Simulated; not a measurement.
## Calculated Ta-181 nuclear quadrupole resonance for Sr₄Ta₂O₉

Cell: a Materials Project structure (computed, not necessarily an observed phase), atoms as given.

Space group P-3c1 (No. 165); a = 5.9461, c = 15.3865 Å, γ = 120.00°.

| site | Wyckoff | site symmetry | x | y | z |
| --- | --- | --- | --- | --- | --- |
| Sr1 | 4d | 3.. | 0.3333 | 0.6667 | 0.5278 |
| Sr2 | 4d | 3.. | 0.3333 | 0.6667 | 0.8011 |
| Ta | 4c | 3.. | 0.0000 | 0.0000 | 0.6495 |
| O13 | 6f | .2. | 0.0000 | 0.7516 | 0.2500 |
| O14 | 12g | 1 | 0.0399 | 0.7306 | 0.9071 |

One atom of each set is listed.

Method: Kohn–Sham DFT, PBE, plane waves and PAW, scalar-relativistic, 420 eV cutoff, Γ-centred 5×5×2 k-points, Fermi–Dirac smearing 0.02 eV.

Ta-181: I = 7/2, Q = 3170 mb (year-2017 value). Static lattice, zero field.

Question: At which frequencies do the Ta-181 NQR lines lie?

Answer: For I = 7/2 and η = 0 the lines are |C_Q|/14 times 1, 2 and 3; η shifts the lowest up most.

| site | atoms | V_zz (10²¹ V/m²) | C_Q (MHz) | η | line frequencies (MHz) |
| --- | --- | --- | --- | --- | --- |
| Ta | 4 | 8.16 | 625 | 0.00 | 44.7, 89.3, 134.0 |

An axis of threefold or higher order runs through Ta, so V_zz lies along it and η is zero.

Without spin–orbit coupling the gradients at and beside Ta can be off by some per cent, at some sites by more. With these PAW files V_zz is typically within 2 to 3 % of all-electron values, but misses above 10 % occur on Ta.

Cost: the run behind this (30 atoms in its input) took 52 s on one thread of Intel Xeon Platinum 8488C (Sapphire Rapids). Command: `dft run input.yaml --threads 1 --pin off --max-ram 2560MiB --backend cpu --events-out ev --progress --plain --runs-dir out`. The host was shared with other jobs. The program was a development build.
